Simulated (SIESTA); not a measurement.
Write the native input for SIESTA 5.4.2 that does the following.

| Quantity | Value |
| --- | --- |
| Task | band structure |
| Functional | PBE |
| Potentials or basis | PseudoDojo 0.4 standard (PBE files) |
| Basis | DZ (energy shift 0.003 Ry; two zetas on semicore shells) |
| Grid cutoff | 800 Ry |
| Energy shift | 0.003 Ry |
| k mesh | 4 × 4 × 4 |
| Occupations | fermi-dirac, width 0.05 eV |
| Spin | no spin polarisation |

ZrO2:

```
CELL_PARAMETERS angstrom
5.26000 0.00000 0.00000
0.00000 5.06800 0.00000
0.00000 0.00000 5.07700
ATOMIC_POSITIONS crystal
Zr 0.53000 0.73300 0.25000
Zr 0.47000 0.26700 0.75000
Zr 0.03000 0.26700 0.25000
Zr 0.97000 0.73300 0.75000
O 0.72900 0.46300 0.50000
O 0.27100 0.53700 0.00000
O 0.22900 0.53700 0.50000
O 0.77100 0.46300 0.00000
O 0.86100 0.93200 0.39400
O 0.13900 0.06800 0.89400
O 0.36100 0.06800 0.39400
O 0.63900 0.93200 0.89400
```

Measurements of this composition are mostly on another form, of space group No. 14.

These files were run (other wordings do the same):

ZrO2.fdf

```
SystemName                      Baddeleyite
SystemLabel                     ZrO2
NumberOfSpecies                 2
NumberOfAtoms                   12
%block ChemicalSpeciesLabel
  1  40 Zr
  2   8 O
%endblock ChemicalSpeciesLabel

UseStructFile                   true

%block kgrid.MonkhorstPack
    4   0   0  0.0
    0   4   0  0.0
    0   0   4  0.0
%endblock kgrid.MonkhorstPack
XC.Functional                   GGA
XC.Authors                      PBE
PAO.BasisSize                   DZ
PAO.EnergyShift                 0.003 Ry
Mesh.Cutoff                     800 Ry
OccupationFunction              FD
ElectronicTemperature           0.05 eV
MaxSCFIterations                120
SCF.MustConverge                false
SCF.Mixer.Method                Pulay
SCF.Mixer.Weight                0.25
SCF.Mixer.History               8
SCF.DM.Tolerance                5.0e-05
SCF.H.Tolerance                 1.0e-03 eV
WriteForces                     true
Charge.Mulliken                 end
BandLinesScale                  ReciprocalLatticeVectors
%block BandLines
    1    0.000000   0.000000   0.000000  \Gamma
    7    0.000000   0.500000   0.000000  X
    7    0.000000   0.500000   0.500000  S
    7    0.000000   0.000000   0.500000  Y
    7    0.000000   0.000000   0.000000  \Gamma
    7    0.500000   0.000000   0.000000  Z
    7    0.500000   0.500000   0.000000  U
    7    0.500000   0.500000   0.500000  R
    7    0.500000   0.000000   0.500000  T
    7    0.500000   0.000000   0.000000  Z
    1    0.000000   0.000000   0.500000  Y
    7    0.500000   0.000000   0.500000  T
    1    0.500000   0.500000   0.000000  U
    7    0.000000   0.500000   0.000000  X
    1    0.000000   0.500000   0.500000  S
    7    0.500000   0.500000   0.500000  R
%endblock BandLines
%block PAO.Basis
  Zr 4
  n=4 0 2
    3.497 0.000
  n=5 0 2
    9.041 0.000
  n=4 1 2
    4.057 0.000
  n=4 2 2
    7.356 0.000
%endblock PAO.Basis
```

ZrO2.STRUCT_IN

```
   5.2600000000     0.0000000000     0.0000000000
   0.0000000000     5.0680000000     0.0000000000
   0.0000000000     0.0000000000     5.0770000000
12
1  40    0.5300000000     0.7330000000     0.2500000000
1  40    0.4700000000     0.2670000000     0.7500000000
1  40    0.0300000000     0.2670000000     0.2500000000
1  40    0.9700000000     0.7330000000     0.7500000000
2   8    0.7290000000     0.4630000000     0.5000000000
2   8    0.2710000000     0.5370000000     0.0000000000
2   8    0.2290000000     0.5370000000     0.5000000000
2   8    0.7710000000     0.4630000000     0.0000000000
2   8    0.8610000000     0.9320000000     0.3940000000
2   8    0.1390000000     0.0680000000     0.8940000000
2   8    0.3610000000     0.0680000000     0.3940000000
2   8    0.6390000000     0.9320000000     0.8940000000
```

Potentials or basis: PseudoDojo 0.4 standard (PBE files), DZ (energy shift 0.003 Ry; two zetas on semicore shells).

Launch:

```console
$ siesta < ZrO2.fdf > ZrO2.out 2>&1
```

Results of the run:

```yaml
Pressure: 11.9 GPa
Largest_force: 0.369 eV/Å
Band_gap_on_the_k_mesh: 3.69 eV, indirect (least direct gap 3.83 eV)
Band_gap_along_the_path: 3.69 eV, indirect (least direct gap 3.81 eV)
```

Caveat: the basis has no polarisation orbitals; the basis of atomic orbitals isn't converged, which shifts pressures, moduli and gaps.

It took 100 s on 1 thread of Intel(R) Xeon(R) Platinum 8488C (Sapphire Rapids) (shared host), peak memory 0.61 GiB.
